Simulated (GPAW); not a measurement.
# Al2Au (Fm-3m) in GPAW: notebook

One crystal, Al2Au, is run at these levels: r2SCAN, LDA; tasks: equation of state.

Program: GPAW 26.7.0. These are calculated values, not measurements. Logs are shortened: lines on timing, memory, paths and dates and some standing lists are left out, and cuts for length are marked. The log counts tension as positive stress, the text compression.

## Step 1: Starting point

The structure is cubic, space group Fm-3m (No. 225). The conventional cell has a = 6.000 Å, b = 6.000 Å, c = 6.000 Å, α = 90.00°, β = 90.00°, γ = 90.00°. Around Au (site symmetry m-3m) lie 8 Al at 2.60 Å. Al (site symmetry -43m) has 4 Au at 2.60 Å as nearest neighbours.

## Step 2: Equation of state, r2SCAN

Input file run.py:

```python
from ase import Atoms
from ase.eos import EquationOfState
from ase.io import Trajectory
from ase.units import GPa
from gpaw import GPAW, PW

atoms = Atoms(['Au', 'Al', 'Al'],
              cell=[[0.0, 3.0, 3.0],
                    [3.0, 0.0, 3.0],
                    [3.0, 3.0, 0.0]],
              scaled_positions=[[0.0, 0.0, 0.0],
                                [0.75, 0.75, 0.75],
                                [0.25, 0.25, 0.25]],
              pbc=True)

traj = Trajectory('eos.traj', 'w')
volumes, energies = [], []
for x in [0.94, 0.96, 0.98, 1.0, 1.02, 1.04, 1.06]:
    a = atoms.copy()
    a.set_cell(atoms.cell * x**(1 / 3), scale_atoms=True)
    calc = GPAW(mode=PW(600),
                xc='MGGA_X_R2SCAN+MGGA_C_R2SCAN',
                kpts={'size': (8, 8, 8), 'gamma': True},
                occupations={'name': 'fermi-dirac', 'width': 0.05},
                nbands=20,
                convergence={'density': 1e-05, 'energy': 1e-05},
                maxiter=150,
                txt=f'eos-{x:.2f}.txt')
    a.calc = calc
    energies.append(a.get_potential_energy(force_consistent=True))
    volumes.append(a.get_volume())
    p = -a.get_stress()[:3].mean() / GPa
    calc.write(f'eos-{x:.2f}.gpw')
    traj.write(a)
    print(f'{x:.2f} {volumes[-1]:10.4f} A^3 {energies[-1]:14.6f} eV {p:9.3f} GPa', flush=True)

v0, e0, B = EquationOfState(volumes, energies, eos='birchmurnaghan').fit()
print(f'V0 = {v0:.4f} A^3, E0 = {e0:.6f} eV, B0 = {B / GPa:.2f} GPa')
```

Potentials or basis: GPAW PAW data sets (gpaw-data 1.2.1), pw.

Run with:

```sh
$ OMP_NUM_THREADS=1 python run.py
```

What it wrote:

```text
__  _  _
 | _ |_)|_||  |
 |__||  | ||/\| - 26.7.0

Input parameters:
  mode=PW(ecut=600.0),
  convergence={'density': 1e-05, 'energy': 1e-05},
  kpts=MonkhorstPack(size=(8, 8, 8), gamma=True),
  maxiter=150,
  nbands=20,
  occupations=Occupations(name='fermi-dirac', width=0.05),
  xc=XC(name='MGGA_X_R2SCAN+MGGA_C_R2SCAN')

Diagonalizing LCAO Hamiltonian
Converting LCAO to pw mode

                     Al

            Al

       Au

Atoms  # Å, Bohr magnetons
|   | symbol |        x |        y |        z |    initial magnetic moments |
|---|--------|----------|----------|----------|-----------------------------|
| 0 |     Au | 0.000000 | 0.000000 | 0.000000 | ( 0.0000,  0.0000,  0.0000) |
| 1 |     Al | 4.408137 | 4.408137 | 4.408137 | ( 0.0000,  0.0000,  0.0000) |
| 2 |     Al | 1.469379 | 1.469379 | 1.469379 | ( 0.0000,  0.0000,  0.0000) |

Unit cell  # Å
| periodic |        x |        y |        z |  lengths |    angles |
|----------|----------|----------|----------|----------|-----------|
|      yes | 0.000000 | 2.938758 | 2.938758 | 4.156032 | 60.000000 |
|      yes | 2.938758 | 0.000000 | 2.938758 | 4.156032 | 60.000000 |
|      yes | 2.938758 | 2.938758 | 0.000000 | 4.156032 | 60.000000 |

Number of symmetries: 48
Symmetry operations  # r_c * U_cc + t_c -> r_c
|    | kind |            matrix            |
|----|------|------------------------------|
|  0 |  σ   |  1, 0, 0,  1, 0,-1,  1,-1, 0 |
|  1 |  C2  |  1, 0, 0,  1,-1, 0,  1, 0,-1 |
|  2 |  E   |  1, 0, 0,  0, 1, 0,  0, 0, 1 |
|  3 |  σ   |  1, 0, 0,  0, 0, 1,  0, 1, 0 |
|  4 |  C4  |  1, 0,-1,  1, 0, 0,  1,-1, 0 |
|  5 |  S6  |  1, 0,-1,  1,-1, 0,  1, 0, 0 |
|  6 |  σ   |  1, 0,-1,  0, 1,-1,  0, 0,-1 |
|  7 |  C3  |  1, 0,-1,  0, 0,-1,  0, 1,-1 |
|  8 |  S6  |  1,-1, 0,  1, 0, 0,  1, 0,-1 |
|  9 |  C4  |  1,-1, 0,  1, 0,-1,  1, 0, 0 |
| 10 |  C3  |  1,-1, 0,  0,-1, 1,  0,-1, 0 |
| 11 |  σ   |  1,-1, 0,  0,-1, 0,  0,-1, 1 |
| 12 |  σ   |  0, 1, 0,  1, 0, 0,  0, 0, 1 |
| 13 |  C4  |  0, 1, 0,  0, 1,-1, -1, 1, 0 |
| 14 |  C3  |  0, 1, 0,  0, 0, 1,  1, 0, 0 |
| 15 |  S6  |  0, 1, 0, -1, 1, 0,  0, 1,-1 |
| 16 |  C2  |  0, 1,-1,  1, 0,-1,  0, 0,-1 |
| 17 |  σ   |  0, 1,-1,  0, 1, 0, -1, 1, 0 |
| 18 |  S4  |  0, 1,-1,  0, 0,-1,  1, 0,-1 |
| 19 |  C4  |  0, 1,-1, -1, 1, 0,  0, 1, 0 |
| 20 |  C3  |  0, 0, 1,  1, 0, 0,  0, 1, 0 |
| 21 |  σ   |  0, 0, 1,  0, 1, 0,  1, 0, 0 |
| 22 |  S6  |  0, 0, 1,  0,-1, 1, -1, 0, 1 |
| 23 |  C4  |  0, 0, 1, -1, 0, 1,  0,-1, 1 |
| 24 |  S4  |  0, 0,-1,  1, 0,-1,  0, 1,-1 |
| 25 |  C3  |  0, 0,-1,  0, 1,-1,  1, 0,-1 |
| 26 |  C2  |  0, 0,-1,  0,-1, 0, -1, 0, 0 |
| 27 |  S6  |  0, 0,-1, -1, 0, 0,  0,-1, 0 |
| 28 |  S4  |  0,-1, 1,  1,-1, 0,  0,-1, 0 |
| 29 |  C4  |  0,-1, 1,  0, 0, 1, -1, 0, 1 |
| 30 |  C2  |  0,-1, 1,  0,-1, 0,  1,-1, 0 |
| 31 |  σ   |  0,-1, 1, -1, 0, 1,  0, 0, 1 |
| 32 |  C3  |  0,-1, 0,  1,-1, 0,  0,-1, 1 |
| 33 |  S6  |  0,-1, 0,  0, 0,-1, -1, 0, 0 |
| 34 |  S4  |  0,-1, 0,  0,-1, 1,  1,-1, 0 |
| 35 |  C2  |  0,-1, 0, -1, 0, 0,  0, 0,-1 |
| 36 |  C2  | -1, 1, 0,  0, 1, 0,  0, 1,-1 |
| 37 |  S6  | -1, 1, 0,  0, 1,-1,  0, 1, 0 |
| 38 |  S4  | -1, 1, 0, -1, 0, 1, -1, 0, 0 |
| 39 |  C3  | -1, 1, 0, -1, 0, 0, -1, 0, 1 |
| 40 |  S6  | -1, 0, 1,  0, 0, 1,  0,-1, 1 |
| 41 |  C2  | -1, 0, 1,  0,-1, 1,  0, 0, 1 |
| 42 |  C3  | -1, 0, 1, -1, 1, 0, -1, 0, 0 |
| 43 |  S4  | -1, 0, 1, -1, 0, 0, -1, 1, 0 |
| 44 |  C2  | -1, 0, 0,  0, 0,-1,  0,-1, 0 |
| 45 |  i   | -1, 0, 0,  0,-1, 0,  0, 0,-1 |
| 46 |  σ   | -1, 0, 0, -1, 1, 0, -1, 0, 1 |
| 47 |  C2  | -1, 0, 0, -1, 0, 1, -1, 1, 0 |

BZ-sampling:
  Number of BZ points: 512
  Number of IBZ points: 29

  Monkhorst-Pack size: [8, 8, 8]
  Monkhorst-Pack shift: [0.0625, 0.0625, 0.0625]

K-points  # in reciprocal-cell coordinates
|     |                                coordinates |     weight |
|-----|--------------------------------------------|------------|
|   0 | (  0.00000000,   0.00000000,   0.00000000) | 0.00195312 |
|   1 | (  0.12500000,   0.12500000,   0.00000000) | 0.01171875 |
|   2 | (  0.12500000,   0.12500000,   0.12500000) | 0.01562500 |
|   3 | (  0.25000000,   0.12500000,   0.12500000) | 0.02343750 |
|   4 | (  0.25000000,   0.25000000,   0.00000000) | 0.01171875 |
|   5 | (  0.25000000,   0.25000000,   0.12500000) | 0.04687500 |
|   6 | (  0.25000000,   0.25000000,   0.25000000) | 0.01562500 |
|   7 | (  0.37500000,   0.25000000,  -0.37500000) | 0.04687500 |
|   8 | (  0.37500000,   0.25000000,   0.12500000) | 0.04687500 |
|   9 | (  0.37500000,   0.25000000,   0.25000000) | 0.04687500 |
| ... |                                            |            |
|  28 | (  0.50000000,   0.50000000,   0.50000000) | 0.00781250 |

Plane wave coefficients: 1719
Cutoff: 600.0 eV

Spin-components: 1 (collinear spins)
Bands:           20
Projectors:      16
Spin-degeneracy: 2
Datatype:        complex128

Parallelization:
  kpt:    1
  domain: 1
  band:   1

Density:
  Valence electrons: 17.0
  Components: 1
  Grid points: [24 24 24]
  Charge: 0.0  # |e|

Potential:
  Grid points: [24 24 24]

species:
  Au:
    name:    Gold
    Z:       79.0
    valence: 11
    core:    68
    charge:  0.0  # [|e|]
    compensation charges:
      type: gauss
      rc: 0.42  # [Å]
      lmax: 2
    cutoffs:
      filter: 2.33  # [Å]
      core: 2.81  # [Å]
    projectors
    | kind |    occ | energy [eV] | rcut [Å] |
    |------|--------|-------------|----------|
    |   6s |  1.000 |      -5.728 |    1.323 |
    |   6p |  0.000 |      -0.775 |    1.323 |
    |   5d | 10.000 |      -6.891 |    1.323 |
    |    s |        |      21.484 |    1.323 |
    |    p |        |      26.436 |    1.323 |
    |    d |        |      20.321 |    1.323 |

    Using partial waves for Au as LCAO basis

  Al:
    name:    Aluminium
    Z:       13.0
    valence: 3
    core:    10
    charge:  0.0  # [|e|]
    compensation charges:
      type: gauss
      rc: 0.34  # [Å]
      lmax: 2
    cutoffs:
      filter: 1.91  # [Å]
      core: 2.36  # [Å]
    projectors
    | kind |    occ | energy [eV] | rcut [Å] |
    |------|--------|-------------|----------|
    |   3s |  2.000 |      -7.753 |    1.085 |
    |   3p |  1.000 |      -2.712 |    1.085 |
    |    s |        |      19.459 |    1.085 |
    |    p |        |      24.499 |    1.085 |
    |    d |        |       0.000 |    1.085 |

    Using partial waves for Al as LCAO basis

Reference energy: -529805.117639  # eV

eigensolver:
  PPCG
  Converge bands: occupied
  niter=2

density mixing:
  MSR1-Mixer
  Pratt-step length: 0.05
  Maximum mixing coefficient: 0.75
  Old densities: 10
  SVD Regularization: 0.005
  Good broyden scale: 1.0
  Trust region scale: 1.0
  Backstep threshold: 4.0
  History deletion threshold: 6.0
  Fourier metric: weight=20.0, sigma=0.015

occupation numbers:
  Fermi-Dirac:
    width: 0.0500  # eV

poisson solver:
  ecut: 4800.0  # eV

xc functional:
  name: MGGA_X_R2SCAN+MGGA_C_R2SCAN with 2 nearest neighbor stencil

convergence criteria:
[... 6 lines left out ...]
|iter     | |      energy | eigst |  dens |
|---------|-|-------------|-------|-------|
|iter:   1| |  -36.782959 | +0.39 |       |
|iter:   2| |  -34.838673 | -1.47 | -0.81 |
|iter:   3| |  -33.938858 | -1.39 | -0.86 |
|iter:   4| |  -33.878886 | -2.35 | -1.25 |
|iter:   5| |  -33.873210 | -2.75 | -1.63 |
|iter:   6| |  -33.874017 | -4.25 | -2.48 |
|iter:   7| |  -33.874208 | -4.71 | -2.88 |
|iter:   8| |  -33.874207 | -6.31 | -3.76 |
|iter:   9| |  -33.874208c| -7.11 | -4.18 |
|iter:  10| |  -33.874208c| -7.62c| -4.95 |
|iter:  11| |  -33.874208c| -8.36c| -5.56c|

Converged in 11 steps
Energy contributions relative to reference atoms: (reference = -529805.117639)

Energy contributions:
  Kinetic:           6.198037
  Coulomb:          -3.879569
  Zero:              0.267709
  External:          0.000000
  Xc:              -36.457887
  Entropy:          -0.004997
  Spinorbit:         0.000000
  ----------------------------
  Free energy:     -33.876706
  Extrapolated:    -33.874208

dipole moment: (-20.850066, -20.850066, -20.850066)  # |e|*Ang

Fermi level: 8.143
Eigenvalues  # (at kpt = [0.000, 0.000, 0.000])
| band index |      eig [eV] | occ [0-2] |
|------------|---------------|-----------|
|          0 |        -3.485 |     2.000 |
|          1 |         0.774 |     2.000 |
|          2 |         0.774 |     2.000 |
|          3 |         0.774 |     2.000 |
|          4 |         1.820 |     2.000 |
|          5 |         1.820 |     2.000 |
|          6 |        11.166 |     0.000 |
|          7 |        11.166 |     0.000 |
|          8 |        11.166 |     0.000 |
|          9 |        11.571 |     0.000 |
|         10 |        12.578 |     0.000 |
|         11 |        12.578 |     0.000 |
|         12 |        12.578 |     0.000 |
|         13 |        14.688 |     0.000 |
|        ... |               |           |
|         19 |        21.215 |     0.000 |

No gap
No difference between direct/indirect transitions

Stress tensor  # eV/Ang^3
|         x |         y |         z |
|-----------|-----------|-----------|
| -0.061985 | -0.000000 |  0.000000 |
| -0.000000 | -0.061985 | -0.000000 |
|  0.000000 | -0.000000 | -0.061985 |

# Writing to eos-0.94.gpw (mode='')
```

It took 6.1 min on 1 thread of Arm Neoverse V2, shared host; peak memory 1.1 GiB.

Results:

```
Equilibrium volume : 18.17 Å³/atom (rough: see the caveat)
Bulk modulus       : 118 GPa (rough)
```

Energy against volume, from the lowest point:
| volume (Å³/atom) | energy (meV/atom) |
| --- | --- |
| 16.920 | 35.76 |
| 17.280 | 17.13 |
| 17.640 | 5.46 |
| 18.000 | 0.00 |
| 18.360 | 0.08 |
| 18.720 | 5.09 |
| 19.080 | 14.51 |

Caveat: with these Cu and Au data sets, volumes or pressures lay over 1.5 % or 2 GPa off other programs in two to four cells of ten; the PAW data sets were made with another functional, which shifts forces and pressure a little. Spin-orbit coupling is left out, which matters for the levels of Au.

## Step 3: Equation of state, LDA

Changes to run.py since step 2:

```diff
@@ -21,3 +21,3 @@
     calc = GPAW(mode=PW(600),
-                xc='MGGA_X_R2SCAN+MGGA_C_R2SCAN',
+                xc='LDA',
                 kpts={'size': (8, 8, 8), 'gamma': True},
```

Potentials or basis: the program's PAW data sets (release 1.2.1) made for this functional, pw.

Run with:

```sh
$ OMP_NUM_THREADS=1 python run.py
```

What it wrote:

```text
__  _  _
 | _ |_)|_||  |
 |__||  | ||/\| - 26.7.0

Input parameters:
  mode=PW(ecut=600.0),
  convergence={'density': 1e-05, 'energy': 1e-05},
  kpts=MonkhorstPack(size=(8, 8, 8), gamma=True),
  maxiter=150,
  nbands=20,
  occupations=Occupations(name='fermi-dirac', width=0.05),
  xc=XC(name='LDA')

Diagonalizing LCAO Hamiltonian
Converting LCAO to pw mode

                     Al

            Al

       Au

Atoms  # Å, Bohr magnetons
|   | symbol |        x |        y |        z |    initial magnetic moments |
|---|--------|----------|----------|----------|-----------------------------|
| 0 |     Au | 0.000000 | 0.000000 | 0.000000 | ( 0.0000,  0.0000,  0.0000) |
| 1 |     Al | 4.408137 | 4.408137 | 4.408137 | ( 0.0000,  0.0000,  0.0000) |
| 2 |     Al | 1.469379 | 1.469379 | 1.469379 | ( 0.0000,  0.0000,  0.0000) |

Unit cell  # Å
| periodic |        x |        y |        z |  lengths |    angles |
|----------|----------|----------|----------|----------|-----------|
|      yes | 0.000000 | 2.938758 | 2.938758 | 4.156032 | 60.000000 |
|      yes | 2.938758 | 0.000000 | 2.938758 | 4.156032 | 60.000000 |
|      yes | 2.938758 | 2.938758 | 0.000000 | 4.156032 | 60.000000 |

Number of symmetries: 48
Symmetry operations  # r_c * U_cc + t_c -> r_c
|    | kind |            matrix            |
|----|------|------------------------------|
|  0 |  σ   |  1, 0, 0,  1, 0,-1,  1,-1, 0 |
|  1 |  C2  |  1, 0, 0,  1,-1, 0,  1, 0,-1 |
|  2 |  E   |  1, 0, 0,  0, 1, 0,  0, 0, 1 |
|  3 |  σ   |  1, 0, 0,  0, 0, 1,  0, 1, 0 |
[... 152 lines left out ...]
  Old densities: 10
  SVD Regularization: 0.005
  Good broyden scale: 1.0
  Trust region scale: 1.0
  Backstep threshold: 4.0
  History deletion threshold: 6.0
  Fourier metric: weight=20.0, sigma=0.015

occupation numbers:
  Fermi-Dirac:
    width: 0.0500  # eV

poisson solver:
  ecut: 4800.0  # eV

xc functional:
  name: None

convergence criteria:
[... 6 lines left out ...]
|iter     | |      energy | eigst |  dens |
|---------|-|-------------|-------|-------|
|iter:   1| |  -16.160107 | +0.40 |       |
|iter:   2| |  -15.599324 | -1.92 | -0.77 |
|iter:   3| |  -14.311303 | -1.16 | -0.83 |
|iter:   4| |  -14.252887 | -3.08 | -1.33 |
|iter:   5| |  -14.236690 | -3.30 | -1.66 |
|iter:   6| |  -14.236469 | -4.93 | -2.51 |
|iter:   7| |  -14.236459 | -5.43 | -2.96 |
|iter:   8| |  -14.236459c| -7.41c| -3.97 |
|iter:   9| |  -14.236459c| -7.73c| -4.33 |
|iter:  10| |  -14.236459c| -8.67c| -5.44c|

Converged in 10 steps
Energy contributions relative to reference atoms: (reference = -529470.415550)

Energy contributions:
  Kinetic:           3.434159
  Coulomb:          -1.380133
  Zero:              0.254567
  External:          0.000000
  Xc:              -16.541726
  Entropy:          -0.006654
  Spinorbit:         0.000000
  ----------------------------
  Free energy:     -14.239786
  Extrapolated:    -14.236459

dipole moment: (-20.971826, -20.971826, -20.971826)  # |e|*Ang

Fermi level: 7.930
Eigenvalues  # (at kpt = [0.000, 0.000, 0.000])
| band index |      eig [eV] | occ [0-2] |
|------------|---------------|-----------|
|          0 |        -3.109 |     2.000 |
|          1 |         0.943 |     2.000 |
|          2 |         0.943 |     2.000 |
|          3 |         0.943 |     2.000 |
|          4 |         1.950 |     2.000 |
|          5 |         1.950 |     2.000 |
|          6 |        10.598 |     0.000 |
|          7 |        10.855 |     0.000 |
|          8 |        10.855 |     0.000 |
|          9 |        10.855 |     0.000 |
|         10 |        12.116 |     0.000 |
|         11 |        12.116 |     0.000 |
|         12 |        12.116 |     0.000 |
|         13 |        13.927 |     0.000 |
|        ... |               |           |
|         19 |        19.807 |     0.000 |

No gap
No difference between direct/indirect transitions

Stress tensor  # eV/Ang^3
|         x |         y |         z |
|-----------|-----------|-----------|
| -0.035132 | -0.000000 |  0.000000 |
| -0.000000 | -0.035132 | -0.000000 |
|  0.000000 | -0.000000 | -0.035132 |

# Writing to eos-0.94.gpw (mode='')
```

eos-0.98.txt:

```text
SCF iterations
|iter     | |      energy | eigst |  dens |
|---------|-|-------------|-------|-------|
|iter:   1| |  -16.111456 | +0.38 |       |
|iter:   2| |  -15.566223 | -1.94 | -0.77 |
|iter:   3| |  -14.344637 | -1.18 | -0.83 |
|iter:   4| |  -14.288562 | -3.09 | -1.33 |
|iter:   5| |  -14.272844 | -3.32 | -1.65 |
[... 39 lines left out ...]
|         12 |        11.435 |     0.000 |
|         13 |        13.303 |     0.000 |
|        ... |               |           |
|         19 |        18.821 |     0.000 |

No gap
No difference between direct/indirect transitions

Stress tensor  # eV/Ang^3
|         x |         y |         z |
|-----------|-----------|-----------|
| -0.000216 |  0.000000 | -0.000000 |
|  0.000000 | -0.000216 | -0.000000 |
| -0.000000 | -0.000000 | -0.000216 |

# Writing to eos-0.98.gpw (mode='')
```

Wall time 2 min (1 thread of Arm Neoverse V2, shared host); peak memory 0.25 GiB.

Results:

| Quantity | Value |
| --- | --- |
| Equilibrium volume | 17.65 Å³/atom |
| Bulk modulus | 121 GPa |
| Pressure derivative of the bulk modulus | 5.0 |

Energy against volume, from the lowest point:
```tsv
volume (Å³/atom)	energy (meV/atom)
16.920	12.33
17.280	3.02
17.640	0.00
18.000	2.54
18.360	10.00
18.720	21.81
19.080	37.47
```

Caveat: with these Cu and Au data sets, volumes or pressures lay over 1.5 % or 2 GPa off other programs in two to four cells of ten. Spin-orbit coupling is left out, which matters for the levels of Au.

## Step 4: The reference run

An earlier run on the cell as given: functional PBE; potentials or basis GPAW PAW data sets (gpaw-data 1.2.1); cutoff 600 eV; basis pw; k mesh 8 × 8 × 8; occupations fermi-dirac, width 0.05 eV; no spin polarisation.

* Pressure: 3.7 GPa
* Band gap on the k mesh: none (metal or under the smearing width)
